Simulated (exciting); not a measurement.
This exciting sodium run on BeB2 needs a look.

input.xml

```xml
<input>
  <title>BeB2</title>
  <structure speciespath="./" tshift="false">
    <crystal scale="1">
      <basevect>5.536312576841 0.000000000000 0.000000000000</basevect>
      <basevect>-2.768156288326 4.794587334875 0.000000000000</basevect>
      <basevect>0.000000000000 0.000000000000 5.437375118800</basevect>
    </crystal>
    <species speciesfile="B.xml" rmt="1.39">
      <atom coord="0.653201000000 0.310927000000 0.486117000000"/>
      <atom coord="0.322514000000 0.674724000000 0.498639000000"/>
    </species>
    <species speciesfile="Be.xml" rmt="1.45">
      <atom coord="-0.002868000000 -0.021969000000 0.011872000000"/>
    </species>
  </structure>
  <groundstate do="fromscratch" ngridk="4 4 4" rgkmax="2" gmaxvr="14" lmaxapw="10" lmaxmat="10" lmaxvr="8" stype="Fermi Dirac" swidth="0.00183747" nempty="12" ValenceRelativity="iora*" epsengy="1e-05" epspot="1e-05" maxscl="50" tforce="true" outputlevel="low" vdWcorrection="DFTD2">
    <libxc exchange="XC_GGA_X_B88" correlation="XC_GGA_C_P86"/>
  </groundstate>
  <relax method="bfgs" epsforce="0.0005" maxsteps="30" outputlevel="normal"/>
</input>
```

Potentials or basis: all-electron LAPW+lo, shipped species files, valence relativity iora*.

Command:

```console
$ OMP_NUM_THREADS=1 exciting_smp
```

INFO.OUT:

```text
================================================================================
EXCITING SODIUM started
All units are atomic (Hartree, Bohr, etc.)
================================================================================

********************************************************************************
* Structural optimisation starting from atomic densities                       *
********************************************************************************

++++++++++++++++++++++++++++++++++++++++++++++++++++++++++++++++++++++++++++++++
+ Starting initialization                                                      +
[... 303 lines left out ...]
 Maximum displacement tau_newton is         :         0.2000

++++++++++++++++++++++++++++++++++++++++++++++++++++++++++++++++++++++++++++++++
+ Use L-BFGS-B method for optimizing atomic positions                          +
++++++++++++++++++++++++++++++++++++++++++++++++++++++++++++++++++++++++++++++++

--------------------------------------------------------------------------------
- Optimization step 0: Initialize optimization                                 -
--------------------------------------------------------------------------------
 Maximum force magnitude           (target) :         0.10665594  (  0.00050000)
 Total energy at this optimization step     :       -64.05478703

 Atomic positions at this step (lattice) :
 atom     1   B  :     0.65320100    0.31092700    0.48611700
 atom     2   B  :     0.32251400    0.67472400    0.49863900
 atom     3  Be  :     0.99713200    0.97803100    0.01187200
[... 240 lines left out ...]
--------------------------------------------------------------------------------
- Optimization step   14    (method = bfgs)                                    -
--------------------------------------------------------------------------------
```

Problem. Diagnose the run.

Solution. The run was cut off at its time limit. The input holds a flaw that was put in on purpose: cutoff far too low (rgkmax = 2).

Timing: the BP86+D2 relaxation behind this (3 atoms in its input) was stopped at its time limit after 3.3 min of wall time on one thread of Arm Neoverse V2. The host was shared with other jobs, which can slow a run.
